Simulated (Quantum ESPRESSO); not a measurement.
CuPt: phonons with PBEsol

Crystal: CuPt.

```xyz
2
Lattice="1.3623 0.7865 4.2445 -1.3623 0.7865 4.2445 0.0000 -1.5730 4.2445" Properties=species:S:1:pos:R:3 pbc="T T T"
Pt    0.0000    0.0000    6.3667
Cu    0.0000    0.0000    0.0000
```

The cell comes from a database or a generator and needn't be the stable form of this composition.

```
Program             : Quantum ESPRESSO 7.5
Task                : phonons
Functional          : PBEsol
Potentials or basis : GBRV 1.5 PBEsol
Cutoff              : 762 eV
Density cutoff      : 6095 eV
k mesh              : 9 × 9 × 9
Occupations         : methfessel-paxton, width 0.272 eV
Spin                : no spin polarisation
Mixing beta         : 0.5
Most SCF iterations : 120
SCF threshold       : 4e-10 Ry
```

| Quantity | Value |
| --- | --- |
| Relaxed volume | 13.36 Å³/atom |
| Relaxed cell | a = 4.540 Å, b = 4.540 Å, c = 4.540 Å, α = 34.46°, β = 34.46°, γ = 34.46° |
| Space group after relaxing (to 0.05 Å) | R-3m (No. 166) |
| Pressure after relaxing | 0.0 GPa |
| Band gap on the k mesh | none (metal or under the smearing width) |
| Highest phonon frequency at Γ | 245 cm⁻¹ |

Step by step:
```tsv
step	energy change (eV)	largest force (eV/Å)	pressure (GPa)	volume (Å³)
1	0.0000	0.0000	-4.79	27.29
2	-0.0114	0.0000	0.67	26.63
3	-0.0126	0.0000	0.36	26.67
4	-0.0132	0.0000	-0.03	26.73
5	-0.0132	0.0000	0.00	26.72
```

Final structure:
```cif
data_structure
_symmetry_space_group_name_H-M 'P 1'
_symmetry_Int_Tables_number 1
_cell_length_a 4.5400
_cell_length_b 4.5400
_cell_length_c 4.5400
_cell_angle_alpha 34.457
_cell_angle_beta 34.457
_cell_angle_gamma 34.457
_cell_volume 26.72
loop_
_atom_site_label
_atom_site_type_symbol
_atom_site_fract_x
_atom_site_fract_y
_atom_site_fract_z
_atom_site_occupancy
Pt1 Pt 0.50000 0.50000 0.50000 1
Cu1 Cu 0.00000 0.00000 0.00000 1
```

Levels at points of the mesh, in eV from the Fermi level:
```
           k point  band 14  band 15  band 16  band 17  band 18  band 19  band 20  band 21  band 22  band 23
(0.00, 0.00, 0.00)    -2.84    -1.90    -1.90    -0.52    -0.48    -0.48     5.60    15.24    18.38    18.87
```

Phonon frequencies in cm⁻¹ (negative: imaginary):
| q point | frequencies |
| --- | --- |
| (0.000, 0.000, 0.000) | -6 -6 -6 114 114 245 |

Optical modes at Γ, degenerate ones joined:
| cm⁻¹ | components | symmetry | active in |
| --- | --- | --- | --- |
| 114 | 2 | Eu | IR |
| 245 | 1 | A2u | IR |

It took 41 min on 1 thread of Intel(R) Xeon(R) Platinum 8488C (Sapphire Rapids) (shared host), peak memory 0.19 GiB.

The run has no spin-orbit coupling, so splittings on Pt are missing.
